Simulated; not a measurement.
Crystal: NbRu.

```
Ru Nb
1.0
     3.18400    0.00000    0.00000
     0.00000    3.18400    0.00000
     0.00000    0.00000    3.18400
Ru Nb
1 1
Direct
  0.50000 0.50000 0.50000
  0.00000 0.00000 0.00000
```

| Quantity | Value |
| --- | --- |
| Program | unnamed code |
| Task | relaxation of cell and atoms |
| Functional | PBEsol |
| Potentials or basis | built-in PAW |
| Cutoff | 420 eV (not typed: the program's choice for these potentials) |
| k mesh | 8 × 8 × 8 |
| Occupations | fermi-dirac, width 0.05 eV |
| Spin | no spin polarisation |

At the start: volume 16.14 Å³/atom.

Q: How do energy, volume and symmetry change on relaxing?

A: It ends after 4 steps and the volume is 15.48 Å³/atom (-4.1 %); space group Pm-3m (No. 221, to 0.05 Å).

The path:
```
step  energy change (eV)  largest force (eV/Å)  volume (Å³)
   1              0.0000                0.0000        32.28
   2             -0.0404                0.0000        31.14
   3             -0.0413                0.0000        30.96
   4             -0.0410                0.0000        30.96
```

Final structure:
```yaml
crystal:
  lattice:
    - [3.14010, 0.00000, 0.00000]
    - [0.00000, 3.14010, 0.00000]
    - [0.00000, 0.00000, 3.14010]
  atoms:
    - { symbol: Ru, position: [0.50000, 0.50000, 0.50000] }
    - { symbol: Nb, position: [0.00000, 0.00000, 0.00000] }
```

Caveat: the plane-wave basis is chosen anew once the cell has moved, so the energies of steps on either side of that aren't comparable; the PAW data sets come from PBE, with cores solved anew for the run's functional, which leaves a small shift of forces and pressure.

Cost: the PBEsol cell relaxation behind this (2 atoms in its input) took 4 s on 2 threads of AMD EPYC 7R13 (Zen 3), with a peak memory of 0.37 GiB. Launch command: `dft run input.yaml --threads 2 --pin off --max-ram 5632MiB --backend cpu --events-out ev --progress --plain --runs-dir out`. The host was shared with other jobs. The program was a development build.
